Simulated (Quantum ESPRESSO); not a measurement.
Input of a Quantum ESPRESSO 7.5 run:

File pw.in:

```
&CONTROL
  calculation = 'vc-relax'
  prefix = 'pwscf'
  outdir = './tmp'
  pseudo_dir = './pseudo'
  tprnfor = .true.
  tstress = .true.
  disk_io = 'low'
  nstep = 40
  forc_conv_thr = 0.0004
  etot_conv_thr = 1d-05
/
&SYSTEM
  ibrav = 0
  nat = 3
  ntyp = 2
  ecutwfc = 58
  nbnd = 19
  input_dft = 'pw91'
  occupations = 'smearing'
  smearing = 'fd'
  degauss = 0.00367493
/
&ELECTRONS
  conv_thr = 6d-10
  electron_maxstep = 120
  mixing_beta = 0.5
/
&IONS
  ion_dynamics = 'bfgs'
/
&CELL
  cell_dynamics = 'bfgs'
  press = 0
  press_conv_thr = 0.3
/
ATOMIC_SPECIES
Hf   178.4900 Hf.upf
S     32.0600 S.upf
CELL_PARAMETERS angstrom
   3.6396641800    0.0000000000    0.0000000000
  -1.8198320900    3.1520416411    0.0000000000
   0.0000000000    0.0000000000    6.0555624700
ATOMIC_POSITIONS angstrom
Hf     0.0000000000    0.0000000000    0.0000000000
S     -0.0000000002    2.1013610942    1.4294031071
S      1.8198320902    1.0506805469    4.6261593629
K_POINTS automatic
8 8 5 0 0 0
```

Potentials or basis: PseudoDojo 0.4.1 SR PBE standard.

Run with:

```console
$ OMP_NUM_THREADS=1 pw.x -in pw.in > pw.out
```

(1) Estimate the relaxed volume.

(2) What does it give for the relaxed cell?

Answers

(1) 25.58 Å³/atom.

(2) a = 3.652 Å, b = 3.652 Å, c = 6.645 Å, α = 90.00°, β = 90.00°, γ = 120.00°.

Caveat: the potentials were made for another functional, which shifts forces and pressure; this functional lacks dispersion, which binds the layers, so the pressure and a relaxed spacing across them are unreliable.

Cost: the PW91 cell relaxation behind this (3 atoms in its input) took 5.1 min (wall time) on one thread of Intel Xeon 6985P-C (Granite Rapids). The host was shared, so the time is rough.
